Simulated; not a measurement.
Crystal: BeNi.

```
Ni Be
1.0
     2.58700    0.00000    0.00000
     0.00000    2.58700    0.00000
     0.00000    0.00000    2.58700
Ni Be
1 1
Direct
  0.50000 0.50000 0.50000
  0.00000 0.00000 0.00000
```

The cell comes from a database or a generator and needn't be the stable form of this composition.

```yaml
Program: an electronic-structure code
Task: relaxation of cell and atoms
Functional: RPBE
Potentials_or_basis: all-electron LAPW, scalar-relativistic
Basis_error_allowed: 0.001 eV/atom
k_mesh: 7 × 7 × 7
Occupations: fermi-dirac, width 0.05 eV
Spin: collinear spin, ferromagnetic start
Starting_moments: "[1.0, 0.0] μB"
```

At the start: volume 8.66 Å³/atom.

Task: How do energy, volume and symmetry change on relaxing?

Result: Over 5 steps the energy falls by 14.7 meV/atom and the volume is 9.14 Å³/atom (+5.6 %); space group Pm-3m (No. 221, to 0.05 Å); moment 0.00 μB per cell.

The path:
```tsv
step	energy change (eV)	largest force (eV/Å)	volume (Å³)
1	0.0000	0.0000	17.31
2	-0.0209	0.0000	17.75
3	-0.0294	0.0000	18.23
4	-0.0295	0.0000	18.28
5	-0.0295	0.0000	18.28
```

Final structure:
```
Ni Be
1.0
     2.63403    0.00000    0.00000
     0.00000    2.63403    0.00000
     0.00000    0.00000    2.63403
Ni Be
1 1
Direct
  0.50000 0.50000 0.50000
  0.00000 0.00000 0.00000
```

Caveat: the k mesh is thin for a metal, which can move the energy by tens of meV per atom; the starting moments weren't kept.

The RPBE cell relaxation behind this (2 atoms in its input) took 15 s (wall time) on 2 threads of AMD EPYC 7R13 (Zen 3), with a peak memory of 0.38 GiB. Command: `dft run input.yaml --threads 2 --pin off --max-ram 6144MiB --backend cpu --events-out ev --progress --plain --runs-dir out`. The host was shared, so the time is rough. The program was a development build.
